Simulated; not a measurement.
## BN: stiffness from a series of strains

```yaml
crystal:
  lattice:
    - [0.00000, 1.80750, 1.80750]
    - [1.80750, 0.00000, 1.80750]
    - [1.80750, 1.80750, 0.00000]
  atoms:
    - { symbol: B, position: [0.00000, 0.00000, 0.00000] }
    - { symbol: N, position: [0.75000, 0.75000, 0.75000] }
```

Atoms are numbered in the order listed.

The cell comes from COD entry 9008834, which wasn't checked; take it as a given geometry.

Level of theory: DFT, PBEsol, all-electron LAPW, scalar-relativistic.

The runs use a Γ-centred 13×13×13 k mesh, Fermi–Dirac smearing of 0.03 eV, basis error target 1 meV/atom, no spin polarisation.

The strain is applied along the Cartesian axes of the cell as listed (the other components stay zero). Fractional coordinates are held (clamped ions).

σ is the change of stress from the unstrained cell, whose pressure is -2.93 GPa (positive in compression); in σ tension is positive, so slopes are stress–strain coefficients at that pressure.

Only quantities that a quadratic follows smoothly over the whole series are listed; rougher ones are left out.

| εzz | σzz (GPa) | σxx (GPa) |
| --- | --- | --- |
| -0.0300 | -24.18 | -6.00 |
| -0.0100 | -7.88 | -1.82 |
| 0.0000 | 0.00 | 0.00 |
| 0.0100 | 7.71 | 1.64 |
| 0.0200 | 15.25 | 3.12 |
| 0.0300 | 22.62 | 4.45 |

Problem. Fit the series and read off the stiffness at zero strain.

Solution. Least-squares fits y = p0 + p1 x + p2 x² to the rows give σzz (GPa): p1 = 780, p2 = -870; σxx (GPa): p1 = 174, p2 = -860. So C11 = 780 GPa and C12 = 174 GPa, which gives B = (C11 + 2 C12)/3 = 376 GPa.

Problem. One run, at εzz = -0.0200, is withheld. Predict its row.

Solution. The fits give -15.95, -3.83; the run gave -15.94, -3.81.

Cost: 7 timed runs behind this (inputs of 2 atoms) took 6.5 to 11 s of wall time each (median 10 s), on one thread of Intel Xeon 6975P-C (Granite Rapids). Launch command: `dft run input.yaml --threads 1 --pin off --max-ram 3072MiB --backend cpu --events-out ev --progress --plain --runs-dir out`. The hosts were shared, and the program was a development build.
